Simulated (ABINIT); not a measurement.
Input of an ABINIT 10.8.3 (patched build) run:

run.abi

```
pp_dirpath "./"
pseudos "50_Sn_14_2.5_3.0_pbe_n_v1.0.psp8, 16_S_6_1.8_1.9_pbe_n_v1.0.psp8"

acell 3*1.0 Angstrom
rprim
     3.6390000000     0.0000000000     0.0000000000
    -1.8195000000     3.1514664444     0.0000000000
     0.0000000000     0.0000000000     5.8680000000
ntypat 2
znucl 50 16
natom 3
typat 1 2 2
xred
     0.0000000000     0.0000000000     0.0000000000
     0.6666666667     0.3333333333     0.7500000000
     0.3333333333     0.6666666667     0.2500000000

ecut 18.0

kptopt 1
ngkpt 6 6 4
nshiftk 1
shiftk 0.0 0.0 0.0

ixc -428

nband 15
occopt 1

nstep 60
diemac 6.0
toldfe 1.0e-7

iomode 3
prtwf 0
prtden 0
prteig 0
prtebands 0
enunit 1
prtvol 2
```

Potentials or basis: SPMS NC PBE v1.0.

Launch:

```bash
$ mpirun --bind-to none -np 8 abinit run.abi > log 2>&1
```

Q: Estimate the largest force.

A: 0.250 eV/Å.

Q: Estimate the band gap on the k mesh.

A: 2.21 eV, indirect (least direct gap 2.58 eV).

Forces in eV/Å, atoms in the order of the input:
```
Sn   0.000  0.000  0.000
S    0.000  0.000  0.250
S    0.000  0.000 -0.250
```

Caveat: Libxc's HSE differs a little from that of other programs; the potentials were made for another functional, which shifts forces and pressure; spin-orbit coupling is left out, which moves the levels of the heavy elements. A k mesh can miss the band edges.

Time and hardware: a run of the HSE06 single point behind this (3 atoms in its input) took 17 min on 8 MPI ranks of Intel Xeon 6975P-C (Granite Rapids). The host was shared with other jobs, which can slow a run.
